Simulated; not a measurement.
## Al2O3 (Cmc2_1), work and stress of cleavage

Level of theory: DFT r2SCAN, scalar-relativistic, plane waves, PAW. The runs took a 500 eV cutoff, a Γ-centred 5×5×3 mesh and Gaussian smearing (0.05 eV). No spin polarisation. Energies are free energies at this smearing, counted from the undisturbed cell; pressure is positive in compression.

The undisturbed cell (relaxed at this level; this form isn't the usual structure):

```xyz
20
Lattice="0.0000 5.5110 0.0000 -4.8344 2.7555 0.0000 0.0000 0.0000 9.8593" Properties=species:S:1:pos:R:3 pbc="T T T"
Al   -1.6252    4.6257    3.3129
Al   -1.6252    4.6257    8.2425
Al   -3.2092    1.8702    3.3129
Al   -3.2092    1.8702    8.2425
Al   -1.6252    6.3962    0.8480
Al   -1.6252    6.3962    5.7777
Al   -3.2092    3.6407    0.8480
Al   -3.2092    3.6407    5.7777
O     0.0000    1.2075    1.1310
O     0.0000    1.2075    6.0607
O    -2.1378    4.8505    1.6163
O    -2.1378    4.8505    6.5460
O    -2.6966    2.0950    1.6163
O    -2.6966    2.0950    6.5460
O    -2.1378    6.1714    9.0108
O    -2.1378    6.1714    4.0811
O    -2.6966    3.4159    9.0108
O    -2.6966    3.4159    4.0811
O     0.0000    4.3035    3.5959
O     0.0000    4.3035    8.5255
```

The cut lies on the cell's a–b face, a (0 0 1) plane (indices in the standard cell, whose axes needn't be the Cartesian ones shown) of area 26.64 Å², between layers 1.70 Å apart. Vector c is lengthened by d along the normal with the atoms' Cartesian places fixed: one unrelaxed cut a cell. The traction is positive where the two halves pull on each other.

| d (Å) | energy (J/m²) | traction (GPa) |
| --- | --- | --- |
| -0.30 | 1.52 | -128.3 |
| -0.15 | 0.29 | -44.0 |
| 0.00 | 0.00 | 0.0 |
| 0.25 | 0.45 | 30.0 |
| 0.50 | 1.31 | 36.8 |
| 0.75 | 2.23 | 35.6 |
| 1.00 | 3.07 | 32.0 |
| 1.50 | 4.45 | 22.2 |
| 2.00 | 5.22 | 9.8 |
| 3.00 | 5.73 | 2.4 |
| 4.50 | 5.93 | 0.7 |
| 6.00 | 6.01 | 0.4 |

Question: What are the work of separation and the cleavage stress, and do they fit the universal binding curve?

Answer: The energy levels off near W ≈ 6.01 J/m² (the traction is down to 0.4 GPa), the energy of the two unrelaxed faces, 3.00 J/m² each on average. The largest sampled traction is 36.8 GPa at d = 0.50 Å, and a parabola through it and its two neighbours peaks at σ_max ≈ 37.3 GPa, d ≈ 0.59 Å. The curve E = W[1 − (1 + d/ℓ)exp(−d/ℓ)] peaks in traction at d = ℓ with σ_max = W/(eℓ); with 1 J/m² per Å = 10 GPa this W and σ_max give ℓ = 0.59 Å. A parabola through that curve at the same three d peaks at 0.61 Å, against 0.59 Å here, a fair fit. The cut parts unlike faces (O and Al/O); in an ionic crystal that makes them polar, and the energy then depends on the thickness of the slab. The opened faces are metallic here, and spin polarisation, left out, could lower W. Real crystals break at far lower stress, because cracks concentrate it, and on the plane of lowest W, which needn't be this one.

The cut is rigid; relaxing the faces lowers these energies and usually the stresses.

The gap closes along the scan, which can put kinks into the curve.

Cost: 12 runs of about 25 core-minutes in all, on Arm Neoverse V1 (shared hosts).